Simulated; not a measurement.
Method: DFT PBE, scalar-relativistic, plane waves, PAW.

Plane waves to 420 eV, a k mesh through Γ of 12×12×12 on the computed 4-atom cell and Gaussian smearing (0.10 eV); no spin polarisation.

```xyz
4
Lattice="-2.2046 6.6668 3.3718 2.2046 -6.6997 3.4354 2.2046 6.6997 -3.4354" Properties=species:S:1:pos:R:3 pbc="T T T"
Sr    2.2046    0.0144    0.5956
Sr    0.0000    9.5248    0.4632
Sr    0.0000    3.9495    0.3719
Mg    0.0000   -0.1497    4.1784
```

Task: Is this geometry at equilibrium? Which atom feels the largest force?

Result: It isn't. Atom 3 (Sr) feels (0.00, -0.33, 0.18) eV/Å, 0.373 eV/Å in size.

Task: Give all forces and the stress.

Result:
| atom | Fx | Fy | Fz |
| --- | --- | --- | --- |
| Sr1 | 0.000 | 0.006 | -0.034 |
| Sr2 | 0.000 | -0.023 | -0.148 |
| Sr3 | 0.000 | -0.327 | 0.181 |
| Mg4 | 0.000 | 0.344 | 0.002 |
Stress (GPa, compression positive):
```
-0.72  0.00  0.00
 0.00 -0.59  0.21
 0.00  0.21 -1.19
```

Timing: the PBE single point behind this (4 atoms in its input) took 67 s on one thread (processor not recorded). The program was a development build.
